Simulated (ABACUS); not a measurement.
Write the native input for ABACUS 3.10.1 that does the following.

* Task: relaxation of cell and atoms
* Functional: LDA
* Potentials or basis: PseudoDojo NC SR 0.4.1 LDA stringent
* Cutoff: 1782 eV
* Density cutoff: 7129 eV
* Basis: plane waves
* k mesh: 6 × 6 × 6
* Occupations: fermi-dirac, width 0.05 eV
* Spin: collinear spin, ferromagnetic start
* Starting moments: [0.0, 4.0] μB
* Radial cutoff of the potentials (pseudo_rcut): 7 bohr
* Max steps of the relaxation: 60
* Force threshold: 0.02 eV/Å
* Optimiser: cg
* Stress threshold: 0.2 kbar
* SCF threshold on the density: 1e-08
* Max SCF steps: 100
* Eigensolver: dav
* Mixing: broyden
* Mixing share: 0.4
* Symmetry key: 1

Crystal: MnSe.

```
Se Mn
1.0
     0.00000    2.91000    2.91000
     2.91000    0.00000    2.91000
     2.91000    2.91000    0.00000
Se Mn
1 1
Direct
  0.75000 0.75000 0.75000
  0.00000 0.00000 0.00000
```

The input as run:

INPUT

```
INPUT_PARAMETERS
suffix              MnSe
calculation         cell-relax
basis_type          pw
pseudo_dir          ./
symmetry            1
dft_functional      pz
ecutwfc             131
pseudo_rcut         7
nspin               2
nbands              26
ks_solver           dav
smearing_method     fd
smearing_sigma      0.00367493
scf_thr             1e-08
scf_nmax            100
mixing_type         broyden
mixing_beta         0.4
cal_force           1
cal_stress          1
relax_nmax          60
force_thr_ev        0.02
relax_method        cg
out_stru            1
stress_thr          0.2
kpar                4
```

STRU

```
ATOMIC_SPECIES
Se 78.9710 Se.upf
Mn 54.9380 Mn.upf

LATTICE_CONSTANT
7.7769060755

LATTICE_VECTORS
0.0000000000 0.7071067812 0.7071067812
0.7071067812 0.0000000000 0.7071067812
0.7071067812 0.7071067812 0.0000000000

ATOMIC_POSITIONS
Cartesian

Se
0.0
1
1.0606601718 1.0606601718 1.0606601718 1 1 1 mag 0

Mn
0.0
1
0.0000000000 0.0000000000 0.0000000000 1 1 1 mag 4
```

KPT

```
K_POINTS
0
Gamma
6 6 6 0 0 0
```

Potentials or basis: PseudoDojo NC SR 0.4.1 LDA stringent, plane waves.

The run is started by

```sh
$ OMP_NUM_THREADS=1 mpirun -np 4 abacus > log
```

It gave:

- Relaxed volume: 21.58 Å³/atom
- Relaxed cell: a = 3.937 Å, b = 3.937 Å, c = 3.937 Å, α = 60.00°, β = 60.00°, γ = 60.00°
- Space group after relaxing (to 0.05 Å): F-43m (No. 216)
- Energy gained by relaxing: 38.7 meV/atom
- Ionic steps: 21
- Pressure after relaxing: 0.0 GPa
- Band gap on the k mesh: none (metal or under the smearing width)
- Net moment: 4.12 μB per cell
- Absolute moment: 4.12 μB per cell

Caveat: the volume moved by -12 % from the deposited cell, more than functionals usually miss; a cell with one magnetic atom can't hold antiferromagnetic order, which such compounds often take; semilocal functionals often make such compounds metallic where correlation or magnetic order opens a gap, which also shifts bond lengths.

It took 3.3 min on 4 MPI ranks on AMD EPYC 9R45 96-Core Processor (Zen 5), with other jobs on the host, peak memory 0.96 GiB a rank.
